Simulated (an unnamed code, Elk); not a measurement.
**Code against code: KF (Fm-3m)**

```
CELL_PARAMETERS angstrom
0.00000 2.67185 2.67185
2.67185 0.00000 2.67185
2.67185 2.67185 0.00000
ATOMIC_POSITIONS crystal
K 0.00000 0.00000 0.00000
F 0.50000 0.50000 0.50000
```

Cell and positions are as listed in the database, not relaxed. Both programs use LDA, scalar-relativistic bands, a 8×8×8 mesh for the density and a 16×16×16 mesh for the levels. Elk 11.2.3 with local patches: APW+lo, RKmax 7.5, extra and conduction local orbitals on the fine mesh. The unnamed code: LAPW with a basis error target of 1 meV/atom.

Problem. Elk gives a gap of 5.801 eV and a least direct gap of 5.801 eV on the mesh. What does the unnamed code give?

Solution. 5.801 and 5.801 eV: differences of 0 and 0 meV.

Problem. How do the interband spectra along x compare, as means of ε₂ over windows of 3 eV (independent particles; Gaussian lines of σ = 0.15 eV in the unnamed code, Lorentzian lines of half width 0.14 eV in Elk)?

Solution. 

| window (eV) | Elk | unnamed code | unnamed code/Elk |
| --- | --- | --- | --- |
| 3 to 6 | 0.04 | 0.01 | – |
| 6 to 9 | 0.69 | 0.69 | 1.01 |
| 9 to 12 | 1.23 | 1.28 | 1.04 |
| 12 to 15 | 0.89 | 0.88 | 0.99 |
| 15 to 18 | 0.88 | 0.84 | 0.95 |
| 18 to 21 | 1.91 | 1.99 | 1.04 |
| 21 to 24 | 2.17 | 2.23 | 1.03 |
| 24 to 27 | 0.80 | 0.77 | 0.96 |

Lorentzian tails move some weight between windows, most of all next to a gap or a strong peak.

Problem. How do the band masses at Γ compare (mₑ, negative for holes; Cartesian directions; Elk from fits to levels on short lines; the unnamed code from band slopes)?

Solution. 

```json
{"side": "valence", "direction": "100", "branch from the edge": "3", "Elk": "-0.981", "unnamed code": "-0.98"}
{"side": "valence", "direction": "100", "branch from the edge": "2", "Elk": "-15.1", "unnamed code": "-14.8"}
{"side": "valence", "direction": "100", "branch from the edge": "1", "Elk": "-15.1", "unnamed code": "-14.8"}
{"side": "conduction", "direction": "100", "branch from the edge": "1", "Elk": "0.531", "unnamed code": "0.531"}
{"side": "valence", "direction": "110", "branch from the edge": "3", "Elk": "-1.31", "unnamed code": "-1.31"}
{"side": "valence", "direction": "110", "branch from the edge": "2", "Elk": "-3.09", "unnamed code": "-3.09"}
{"side": "valence", "direction": "110", "branch from the edge": "1", "Elk": "-15.2", "unnamed code": "-14.8"}
{"side": "conduction", "direction": "110", "branch from the edge": "1", "Elk": "0.531", "unnamed code": "0.531"}
{"side": "valence", "direction": "111", "branch from the edge": "3", "Elk": "-1.48", "unnamed code": "-1.48"}
{"side": "valence", "direction": "111", "branch from the edge": "2", "Elk": "-4.21", "unnamed code": "-4.19"}
{"side": "valence", "direction": "111", "branch from the edge": "1", "Elk": "-4.21", "unnamed code": "-4.19"}
{"side": "conduction", "direction": "111", "branch from the edge": "1", "Elk": "0.531", "unnamed code": "0.531"}
```

Known limits: semilocal gaps are low, and what follows the gap (onsets, screening, light masses) shifts with it; without spin-orbit coupling, bands that meet at the valence top are not the light and heavy holes of experiment.

Cost (inputs of 2 atoms), wall time on one thread of Intel Xeon 6975P-C (Granite Rapids): LDA band structure in the unnamed code, 38 s. Time covers all that its run computed. The hosts were shared, and the unnamed code was a development build.
